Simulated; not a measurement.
# SnTe under changes of volume

One of the cells (31.281 Å³/atom); the others are scaled copies at fixed shape and fractional positions:

```
Te Sn
1.0
     0.00000    3.15085    3.15085
     3.15085    0.00000    3.15085
     3.15085    3.15085    0.00000
Te Sn
1 1
Cartesian
  3.1509 3.1509 3.1509
  0.0000 0.0000 0.0000
```

```yaml
Program: an electronic-structure code
Functional: r2SCAN
Potentials_or_basis: all-electron LAPW, scalar-relativistic
Cutoff: 185 eV (chosen from the basis error)
Basis_error_allowed: 0.001 eV/atom
k_mesh: 7 × 7 × 7
Occupations: fermi-dirac, width 0.05 eV
Spin: no spin polarisation
```

```tsv
volume (Å³/atom)	energy over the lowest point (meV/atom)	pressure (GPa)
29.404	42.14	5.1
30.030	24.90	3.8
30.656	12.54	2.6
31.281	?	?
31.907	0.51	0.6
32.532	0.00	-0.3
33.158	2.69	-1.1
```

Question: What does the run at 31.281 Å³/atom give?

Answer: Energy over the lowest point 4.55 meV/atom; pressure 1.5 GPa.

Worked out: A Birch-Murnaghan fit of order 3 (a polynomial in V^(-2/3)) to the other rows has its minimum at 32.31 Å³/atom with B0 = V·E''(V) = 44 GPa and B' = 4.4. It gives 4.56 meV/atom at 31.281 Å³/atom, against the run's 4.55, and -dE/dV = 1.5 GPa, against 1.5.

Energies are extrapolated to zero smearing.

Cost: 7 timed runs behind this (r2SCAN single point; inputs of 2 atoms) took 9 to 10 s of wall time each (median 9.8 s), on one thread of Arm Neoverse V1. Launch command: `dft run input.yaml --threads 1 --pin off --max-ram 3072MiB --backend cpu --events-out ev --progress --plain --runs-dir out`. The hosts were shared, so the times are rough. The program was a development build.
